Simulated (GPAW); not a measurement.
Crystal: TaRu.

```
CELL_PARAMETERS angstrom
3.05300 0.00000 0.00000
0.00000 3.05300 0.00000
0.00000 0.00000 3.38900
ATOMIC_POSITIONS crystal
Ta 0.50000 0.50000 0.50000
Ru 0.00000 0.00000 0.00000
```

```yaml
Program: GPAW 26.7.0
Task: single point
Functional: PBE
Potentials_or_basis: GPAW PAW data sets (gpaw-data 1.2.1)
Cutoff: 600 eV
Basis: pw
k_mesh: 9 × 9 × 8
Occupations: fermi-dirac, width 0.05 eV
Spin: no spin polarisation
```

On this cell: pressure 3.3 GPa; largest force under 0.003 eV/Å; band gap on the k mesh none (metal or under the smearing width).

The same run follows on a disturbed copy (atoms moved at random, drawn with an rms of 0.05 Å):

```xyz
2
Lattice="3.0530 0.0000 0.0000 0.0000 3.0530 0.0000 0.0000 0.0000 3.3890" Properties=species:S:1:pos:R:3 pbc="T T T"
Ta    1.5321    1.5535    1.6426
Ru    0.0031   -0.0203   -0.0122
```

**Question.** What does the disturbed cell give?

**Answer.** The energy (extrapolated to zero smearing) moves by +5.1 meV/atom; pressure 3.6 GPa; largest force 0.338 eV/Å; band gap on the k mesh none (metal or under the smearing width).

Forces on the atoms (eV/Å):
```
Ta  -0.014 -0.258  0.218
Ru   0.014  0.258 -0.218
```

Stress tensor (GPa, compression positive):
```
 3.43  0.01  0.00
 0.01  3.26 -0.05
 0.00 -0.05  4.11
```

Timing: of two timed runs behind this (PBE single point; inputs of 2 atoms), the shorter took 51 s of wall time and the longer 2.8 min, on one thread of Intel Xeon Platinum 8488C (Sapphire Rapids). The hosts were shared with other jobs.
